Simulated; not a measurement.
# Where the states of LaB$_{2}$Ir$_{3}$ lie

```cif
data_structure
_symmetry_space_group_name_H-M 'P 1'
_symmetry_Int_Tables_number 1
_cell_length_a 5.5430
_cell_length_b 5.5430
_cell_length_c 3.1160
_cell_angle_alpha 90.000
_cell_angle_beta 90.000
_cell_angle_gamma 120.000
_cell_volume 82.91
loop_
_atom_site_label
_atom_site_type_symbol
_atom_site_fract_x
_atom_site_fract_y
_atom_site_fract_z
_atom_site_occupancy
La1 La 0.00000 0.00000 0.00000 1
B1 B 0.33333 0.66667 0.00000 1
B2 B 0.66667 0.33333 0.00000 1
Ir1 Ir 0.50000 0.00000 0.50000 1
Ir2 Ir 0.50000 0.50000 0.50000 1
Ir3 Ir 0.00000 0.50000 0.50000 1
```

The runs use the primitive cell with vectors (5.543, 0.000, 0.000), (-2.772, 4.800, 0.000), (0.000, 0.000, 3.116) Å, to which the k mesh refers.

The conventional cell has a = 5.543 Å, b = 5.543 Å, c = 3.116 Å, α = 90.00°, β = 90.00°, γ = 120.00°. La (atom 1) is surrounded by 2 La at 3.12 Å and 12 Ir at 3.18 Å and 6 B at 3.20 Å. Around B (atom 2) lie 6 Ir at 2.23 Å. Ir (atom 4) is surrounded by 4 B at 2.23 Å.

The cell is COD entry 1510723, as deposited and not checked against the literature; nothing was relaxed.

Spin–orbit coupling is left out, though it moves levels of the heavy atoms by tenths of an eV or more.

These are results of DFT, PBE, all-electron LAPW, scalar-relativistic, not measurements.

Settings: a Γ-centred 7×7×10 k mesh, Fermi–Dirac smearing of 0.05 eV, basis error target 1 meV/atom, no spin polarisation.

States per eV and cell, averaged over 0.4 eV, from -5.8 to 4.0 eV, with energies (bin centres) from the Fermi level; empty bins are left out. The partial columns, the largest 5 alone, are projections on Löwdin-orthogonalised atomic shells (those that the program's projection atoms carry: the occupied ones and, for some elements, an empty d or f shell; other empty shells have no column), summed over atoms of an element. Weights on diffuse s and p shells depend on that basis and aren't pure angular character.

```
E (eV)  total  Ir 5d  La 4f  B 2p  La 5d  Ir 6s
  -5.7   3.48   2.15   0.01  0.84   0.10   0.15
  -5.3   5.46   3.58   0.02  1.23   0.20   0.12
  -4.9   6.23   4.32   0.03  1.15   0.32   0.12
  -4.5   4.52   3.17   0.01  0.82   0.22   0.07
  -4.1   6.07   4.16   0.03  0.99   0.44   0.15
  -3.7   5.53   3.83   0.03  0.78   0.38   0.17
  -3.3   4.04   2.71   0.02  0.71   0.26   0.11
  -2.9   4.59   3.43   0.04  0.32   0.46   0.17
  -2.5   4.86   3.81   0.05  0.22   0.44   0.17
  -2.1   8.05   6.59   0.10  0.39   0.52   0.19
  -1.7   7.28   5.94   0.11  0.45   0.41   0.13
  -1.3   4.48   3.70   0.07  0.33   0.16   0.06
  -0.9   2.83   2.03   0.07  0.30   0.26   0.03
  -0.5   2.16   1.10   0.05  0.44   0.31   0.06
  -0.1   2.21   1.24   0.07  0.40   0.22   0.09
   0.3   2.09   1.05   0.07  0.22   0.56   0.06
   0.7   2.22   0.88   0.12  0.34   0.65   0.05
   1.1   2.14   0.95   0.17  0.34   0.47   0.05
   1.5   3.41   1.42   0.46  0.48   0.77   0.10
   1.9   6.39   2.53   1.02  1.19   1.16   0.18
   2.3   7.04   1.57   3.46  0.84   0.82   0.09
   2.7   7.86   0.55   6.20  0.35   0.42   0.07
   3.1  19.29   0.69  16.84  0.51   0.64   0.11
   3.5   5.19   0.41   3.58  0.38   0.56   0.07
   3.9   2.10   0.24   0.75  0.37   0.52   0.02
```

Q: Which of the resolved shells contributes most within 0.3 eV of the Fermi level?

A: Ir 5d, with 56 % of all states there; B 2p follows with 16 %.

Q: Where is the centre of the filled Ir 5d states between -14 eV and the top of the filled states?

A: -3.58 eV from the Fermi level.

Time and hardware: the run behind this (6 atoms in its input) took 72 s of wall time on 2 threads (processor not recorded). The program was a development build.
